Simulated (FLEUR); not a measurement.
Nb2CN: equation of state with r2SCAN

The system is Nb2CN.

```
CELL_PARAMETERS angstrom
1.58842 0.91707 5.18997
-1.58842 0.91707 5.18997
0.00000 -1.83414 5.18997
ATOMIC_POSITIONS crystal
Nb 0.25660 0.25660 0.25660
Nb 0.74340 0.74340 0.74340
N 0.50000 0.50000 0.50000
C 0.00000 0.00000 0.00000
```

The cell comes from a database or a generator and needn't be the stable form of this composition.

```json
{"Program": "FLEUR MaX-R8.1 (later development tree)", "Task": "equation of state", "Functional": "r2SCAN", "Potentials or basis": "all-electron", "Basis": "FLAPW", "Kmax": "4.93 1/bohr", "k mesh": "10 × 10 × 10", "Occupations": "fermi-dirac, width 0.05 eV", "Spin": "no spin polarisation"}
```

```
Equilibrium volume                        : 11.08 Å³/atom
Bulk modulus at fixed shape and positions : 314 GPa
```

Energy against volume, from the lowest point:
| volume (Å³/atom) | energy (meV/atom) |
| --- | --- |
| 10.660 | 13.31 |
| 10.887 | 0.00 |
| 11.340 | 2.33 |
| 11.794 | 36.92 |
| 12.021 | 64.33 |

Caveat: the meta-GGA is that of a development version, with a GGA for the radial functions and cores and without core tails; the cell was scaled at fixed shape and fractional positions, which overstates the stiffness of a crystal with free parameters, most of all of layers and chains.
